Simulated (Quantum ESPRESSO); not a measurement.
# YCu under changes of volume

One of the cells (20.677 Å³/atom); the others are scaled copies at fixed shape and fractional positions:

```
Y Cu
1.0
     3.45812    0.00000    0.00000
     0.00000    3.45812    0.00000
     0.00000    0.00000    3.45812
Y Cu
1 1
Cartesian
  0.0000 0.0000 0.0000
  1.7291 1.7291 1.7291
```

The cell comes from a database or a generator and needn't be the stable form of this composition.

* Program: Quantum ESPRESSO 7.5
* Functional: PBE
* Potentials or basis: SSSP 1.3 efficiency PBE
* Cutoff: 748 eV
* Density cutoff: 5987 eV
* k mesh: 8 × 8 × 8
* Occupations: fermi-dirac, width 0.05 eV
* Spin: no spin polarisation

```csv
volume (Å³/atom),energy over the lowest point (meV/atom),pressure (GPa)
19.436,31.21,6.5
19.850,16.78,4.5
20.264,7.07,2.8
20.677,1.60,1.2
21.091,0.00,-0.2
21.504,1.89,-1.5
21.918,?,?
```

What does the run at 21.918 Å³/atom give?

Energy over the lowest point 6.97 meV/atom; pressure -2.7 GPa.

Worked out: A Birch-Murnaghan fit of order 3 (a polynomial in V^(-2/3)) to the other rows has its minimum at 21.07 Å³/atom with B0 = V·E''(V) = 69 GPa and B' = 3.9. It gives 6.97 meV/atom at 21.918 Å³/atom, against the run's 6.97, and -dE/dV = -2.5 GPa, against -2.7.

Energies are extrapolated to zero smearing.

Run times: 7 timed runs behind this (PBE single point; inputs of 2 atoms) needed 20 to 22 s of wall time each (median 21 s), on one thread of Arm Neoverse V2. Launch command: `OMP_NUM_THREADS=1 pw.x -in pw.in > pw.out`. The hosts were shared with other jobs.
